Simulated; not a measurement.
## WP₂

Level of theory: DFT, PBE, scalar-relativistic, no spin polarisation; plane waves to 420 eV with PAW datasets, Γ-centred 10×10×6 mesh, 0.05 eV Gaussian smearing; PAW files: the program's generated set soft_2.

```
P W
1.0
     1.59336   -5.60985    0.00000
     1.59336    5.60985    0.00000
     0.00000    0.00000    5.00111
P W
4 2
Direct
  0.56964 0.43036 0.38278
  0.43036 0.56964 0.88278
  0.70187 0.29813 0.70011
  0.29813 0.70187 0.20011
  0.90655 0.09345 0.50011
  0.09345 0.90655 0.00011
```

The chain of runs began from a cell as deposited in COD, expanded in volume.

The run above is the reference. The same cell was run again with other input settings; several of them aren't fit for production, so the rows show the settings' effect and aren't properties of the material.

| keys changed | outcome | ΔE (meV/atom) | P (GPa) | gap on the mesh (eV) | cell moment (μB) | largest force component (eV/Å) | SCF iterations | rough core-seconds | new warnings |
| --- | --- | --- | --- | --- | --- | --- | --- | --- | --- |
| none (reference) | converged | 0.0 | 0.0 | metal | – | 0.003 | – | – | – |
| scf.occupations.width: 0.05 → 0.001; hamiltonian.hubbard: {"sites": [{"species": "W", "l": "d", "u_eff": 1.0}], "double_counting": "fll"} | converged | – | 0.0 | metal | – | 0.034 | 8 | 60 | filled band counts differ across k points |
| scf.occupations.width: 0.05 → null; scf.occupations.method: "gaussian" → "tetrahedron" | converged | -0.1 | 0.0 | metal | – | 0.022 | 6 | 40 | band table not solved further; tetrahedron derivatives may miss energy slope |
| hamiltonian.hubbard: {"sites": [{"species": "W", "l": "d", "u_eff": 1.0}], "double_counting": "fll"}; basis.ecutwfc: 420 → "450 eV" | converged | – | 0.0 | metal | – | 0.033 | 8 | 40 | filled band counts differ across k points |
| kpoints.mp_grid.shift: [0.5, 0.5, 0.5]; scf.occupations.method: "gaussian" → "cold" | converged | 0.0 | 0.0 | metal | – | 0.013 | 6 | 22 | – |
| accuracy: "low" | converged | 0.0 | 0.0 | metal | – | 0.003 | 6 | 30 | – |

ΔE is the energy with the smearing extrapolated to zero. It is left out where the change alters the Hamiltonian or the spin treatment. The varied runs start from atomic densities (corrected by the program's trained start where that serves), with the default search for lower states unless a row changes it.

Q: What happens with these changes: hamiltonian.pseudopotentials: {"kind": "paw", "source": "jth"}?

A: outcome converged, P (GPa) 0.6, gap on the mesh (eV) metal, largest force component (eV/Å) 0.015, SCF iterations 8, rough core-seconds 50, new warnings cutoff below recommended; radial quadrature taken.

Q: What happens with these changes: hamiltonian.dispersion: "d3bjatm"; scf.mixing.algorithm: "msr1"; scf.mixing.beta: 0.9?

A: outcome converged, P (GPa) -5.1, gap on the mesh (eV) metal, largest force component (eV/Å) 0.009, SCF iterations 6, rough core-seconds 40.

Other pseudopotential files need their own cutoff; where it is too low, pressure and moments show the cutoff and not the files.

The pair part of a dispersion correction pulls inward (a three-body part mostly pushes out), and in metals and ionic crystals with large ions it often overbinds.

2 further runs (cut off, refused for memory, with changed atoms or starts, or in doubt) are left out.

Of the reference: Spin–orbit coupling, which matters for such heavy elements, is left out.

Hardware for the timed runs behind this: 4 threads of Arm Neoverse V1. The hosts were shared with other jobs. The program was a development build.
